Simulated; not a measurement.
A 4-atom cell of NaHF₂ started from a crystallographic database with hydrogen sites as listed, relaxed with r2SCAN+rVV10. The symmetry is R-3m (No. 166, trigonal); a = 3.395 Å, c = 13.708 Å in the conventional setting, 11.41 Å³ an atom. Na has 6 F at 2.27 Å; H has 2 F at 1.13 Å; F has 1 H at 1.13 Å and 3 Na at 2.27 Å.

```cif
data_structure
_symmetry_space_group_name_H-M 'R-3m:H'
_symmetry_Int_Tables_number 166
_cell_length_a 3.3954
_cell_length_b 3.3954
_cell_length_c 13.7077
_cell_angle_alpha 90.000
_cell_angle_beta 90.000
_cell_angle_gamma 120.000
_cell_volume 136.86
loop_
_atom_site_label
_atom_site_type_symbol
_atom_site_symmetry_multiplicity
_atom_site_Wyckoff_symbol
_atom_site_fract_x
_atom_site_fract_y
_atom_site_fract_z
_atom_site_occupancy
Na1 Na 3 a 0.00000 0.00000 0.00000 1
H1 H 3 b 0.33333 0.66667 0.16667 1
F1 F 6 c 0.33333 0.66667 0.08391 1
```

The questions ask for values computed with an electronic-structure code on this geometry. Spin-unpolarised throughout; all numbers are computed.

Given (8×8×8 mesh): PBE gives an indirect gap of 7.14 eV, from T to Γ; the least direct gap is 7.31 eV at Γ.

**Question.** Estimate the gap with HSE06 on 6×6×6.

**Answer.** With HSE06 the gap is 9.31 eV and direct, at Γ. The gap differs by +2.17 eV from PBE's.

**Question.** Estimate the gap with PBE0 on 6×6×6.

**Answer.** The PBE0 gap is direct at Γ: 10.09 eV. The gap differs by +2.95 eV from PBE's.

**Question.** How does the gap change from PBE to r2SCAN0 (6×6×6)?

**Answer.** The r2SCAN0 gap is direct at Γ: 10.48 eV. The gap differs by +3.34 eV from PBE's.

**Question.** Estimate the gap with Hartree-Fock on 6×6×6.

**Answer.** Hartree-Fock gives a direct gap of 18.45 eV at Γ. The gap differs by +11.31 eV from PBE's.

**Question.** Order these levels by the gap that they give, smallest first.
A. PBE
B. r2SCAN0
C. HSE06
D. PBE0
E. Hartree-Fock
F. DDH-PBE0
G. r2SCAN
H. LDA

**Answer.** H (6.77 eV), A (7.14 eV), G (7.88 eV), C (9.31 eV), D (10.09 eV), B (10.48 eV), F (13.82 eV), E (18.45 eV).

**Question.** What does G0W0@PBE with 136 empty bands, a screening cutoff of 120 eV and a 6×6×6 mesh give?

**Answer.** 11.43 eV (PBE's gap over the path plus the quasiparticle shift read on the mesh). The quasiparticle gap on this mesh is 11.43 eV (direct at Γ), against 7.14 eV from PBE: +4.29 eV. Renormalisation factors Z lie between 0.82 and 0.91. G0W0 values are finite-basis, finite-mesh values.

**Question.** Roughly how does the cost of the DDH-PBE0 run (6×6×6) compare with r2SCAN's (8×8×8)?

**Answer.** About 20 times as much (5 core-minutes against 15 core-seconds, on a shared machine).

**Question.** How strongly does the crystal screen a field with clamped ions (PBE)?

**Answer.** ε∞: 1.68 along x and y, 1.88 along z. Born charges, averaged over directions: Na +1.03, H +0.90, F -0.96 e.

**Question.** How do the levels compare, in gap and in cost?

**Answer.** r2SCAN covers 34 % of the step from PBE to HSE06, while HSE06 needs about 17 times r2SCAN's cost (on a coarser mesh). The levels disagree on the kind of gap: direct with HSE06, DDH-PBE0, PBE0, r2SCAN0, Hartree-Fock; indirect with LDA, PBE, r2SCAN.
